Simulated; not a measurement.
## BeSe: tetragonal deformation path

All numbers below come from DFT LDA, scalar-relativistic, plane waves, PAW. Cutoff 420 eV, Γ-centred 10×10×10 k-points, Gaussian smearing of 0.05 eV. No spin polarisation. Energies are free energies at this smearing, counted from the undisturbed cell; pressure is positive in compression.

Zero of the scan (as given, not relaxed at this level; it stands at 0.6 GPa):

```yaml
crystal:
  lattice:
    - [0.00000, 2.53500, 2.53500]
    - [2.53500, 0.00000, 2.53500]
    - [2.53500, 2.53500, 0.00000]
  atoms:
    - { symbol: Be, position: [0.00000, 0.00000, 0.00000] }
    - { symbol: Se, position: [0.75000, 0.75000, 0.75000] }
```

At fixed volume and fractional coordinates, lengths along (0.000, 0.000, 1.000) are scaled against those across it; ρ is that ratio over its starting value.

| ρ | ΔE (meV/atom) | pressure (GPa) | gap on the mesh (eV) |
| --- | --- | --- | --- |
| 0.650 | 308.8 | -2.8 | 0.22 |
| 0.707 | 214.9 | -1.6 | 0.87 |
| 0.780 | 123.5 | -0.5 | 1.05 |
| 0.850 | 59.1 | 0.2 | 1.34 |
| 0.920 | 17.3 | ? | ? |
| 0.960 | 4.4 | 0.6 | 2.06 |
| 1.000 | 0.0 | 0.6 | 2.39 |
| 1.050 | 7.0 | ? | ? |
| 1.100 | 28.3 | 0.5 | 1.97 |
| 1.200 | ? | ? | 1.54 |
| 1.300 | ? | ? | 1.06 |
| 1.414 | 474.8 | 1.3 | 0.46 |
| 1.500 | 678.7 | 1.8 | 0.00 |

Where the gap reads zero the k-mesh, chosen for the insulator, is on the coarse side.

Q: Give the withheld values.

A: pressure (GPa) at ρ = 0.920: 0.5; gap on the mesh (eV) at ρ = 0.920: 1.76; pressure (GPa) at ρ = 1.050: 0.6; gap on the mesh (eV) at ρ = 1.050: 2.17; ΔE (meV/atom) at ρ = 1.200: 113.5; pressure (GPa) at ρ = 1.200: 0.5; ΔE (meV/atom) at ρ = 1.300: 253.5; pressure (GPa) at ρ = 1.300: 0.7.

Run times: 13 of the runs behind this (LDA single point; inputs of 2 atoms) needed 1.8 to 4.3 s of wall time each (median 3.6 s), on one thread (processor not recorded). The program was a development build.
